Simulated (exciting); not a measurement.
SnS2 (Berndtite-2T), 3 atoms in the cell. The typed cell holds 3 atoms: a = 3.597 Å, b = 3.636 Å, c = 5.857 Å, α = 90.74°, β = 92.68°, γ = 118.35°.  The cell isn't the ideal one: cell strained at random at fixed volume.

| Property | Result |
| --- | --- |
| Program | exciting sodium |
| Task | band structure |
| Functional | PBE |
| Dispersion | D2 |
| Potentials or basis | all-electron LAPW+lo, shipped species files, valence relativity iora* |
| rgkmax | 6.5 |
| k mesh | 4 × 4 × 3 |
| Occupations | gaussian, width 0.136 eV |
| Spin | no spin polarisation |
| outputlevel | normal |
| gmaxvr (cutoff of density and potential) | 14 1/bohr |
| lmaxapw (and lmaxmat) | 10 |
| lmaxvr | 8 |
| nempty | 12 |
| Valence relativity | iora* |
| epsengy | 1e-05 Ha |
| epspot | 1e-05 Ha |
| maxscl | 60 |
| Muffin-tin radii | Sn 2.3, S 1.9 bohr |

Potentials or basis: all-electron LAPW+lo, shipped species files, valence relativity iora*.

Run with:

```bash
$ OMP_NUM_THREADS=1 python run_exciting.py
```

Hardware: 1 thread of Intel(R) Xeon(R) 6975P-C (Granite Rapids) (shared host).

**Question.** Estimate the wall time of this run.

**Answer.** Run time: 58 s on 1 thread of Intel(R) Xeon(R) 6975P-C (Granite Rapids) (shared host), peak memory 0.18 GiB. Counts: scf iterations 15, plane waves 314.
